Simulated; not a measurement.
**Ge3N4: what a change does to the field gradients**

Base: an entry of the Crystallography Open Database (COD), whose atoms a relaxation with PBE at fixed cell left in place.

```yaml
crystal:
  lattice:
    - [0.00000, 4.15455, 4.15455]
    - [4.15455, 0.00000, 4.15455]
    - [4.15455, 4.15455, 0.00000]
  atoms:
    - { symbol: Ge, position: [0.12500, 0.12500, 0.12500] }
    - { symbol: Ge, position: [0.62500, 0.12500, 0.12500] }
    - { symbol: Ge, position: [0.12500, 0.12500, 0.62500] }
    - { symbol: Ge, position: [0.12500, 0.62500, 0.12500] }
    - { symbol: Ge, position: [0.50000, 0.50000, 0.50000] }
    - { symbol: Ge, position: [0.75000, 0.75000, 0.75000] }
    - { symbol: N, position: [0.88320, 0.88320, 0.88320] }
    - { symbol: N, position: [0.89960, 0.36680, 0.36680] }
    - { symbol: N, position: [0.88320, 0.88320, 0.35040] }
    - { symbol: N, position: [0.36680, 0.89960, 0.36680] }
    - { symbol: N, position: [0.35040, 0.88320, 0.88320] }
    - { symbol: N, position: [0.36680, 0.36680, 0.36680] }
    - { symbol: N, position: [0.88320, 0.35040, 0.88320] }
    - { symbol: N, position: [0.36680, 0.36680, 0.89960] }
```

Sites (sets of like atoms) are named by element and the number of their first atom in this list.

Method: Kohn–Sham DFT, PBE, plane waves and PAW (field gradients read without the response of the frozen cores, which leaves them typically 4 to 6 % off), scalar-relativistic, 420 eV cutoff, Γ-centred 6×6×6 k-points, Fermi–Dirac smearing 0.02 eV.

Gradients in 10²¹ V/m²:

```csv
site,atoms,V_zz base,η base,V_zz variant,η variant
Ge1,"1, 2, 3, 4",-0.85,0.00,2.87,0.34
Ge5,"5, 6",0.00,–,-0.80,0.00
N,"7, 8, 9, 10, 11, …",4.37,0.00,4.47,0.07
```

Problem. Which change was made?
A. volume scaled by 1.03, ions relaxed
B. volume scaled by 0.98, ions relaxed
C. x stretched by 3 %, ions relaxed
D. atom 14 (N) moved by 0.05 Å along (0.050, 0.000, 0.000) Å

Solution. C. The largest change of V_zz along a kept axis is on Ge5, from 0.00 to -0.80. The whole tensor moves most on Ge1, by 2.78 along its most changed direction. In per cent, |V_zz| changes by +2 on N (all sites that start above 0.5, bar those whose gradient vanishes or changes sign or whose main axis turns by over 40°). On Ge1 the largest principal value lies along another axis in the second run, so the two V_zz can't be compared directly.

For the variant: At this changed cell the PBE pressure is -5 GPa.

Time and hardware: 5 timed runs behind this (inputs of 14 atoms) took 11 to 60 s of wall time each (median 21 s), on one thread of AMD EPYC 9R14 (Zen 4) or Intel Xeon 6975P-C (Granite Rapids). Launch command: `dft run input.yaml --threads 1 --pin off --max-ram 3072MiB --backend cpu --events-out ev --progress --plain --runs-dir out`. The hosts were shared with other jobs. The program was a development build.
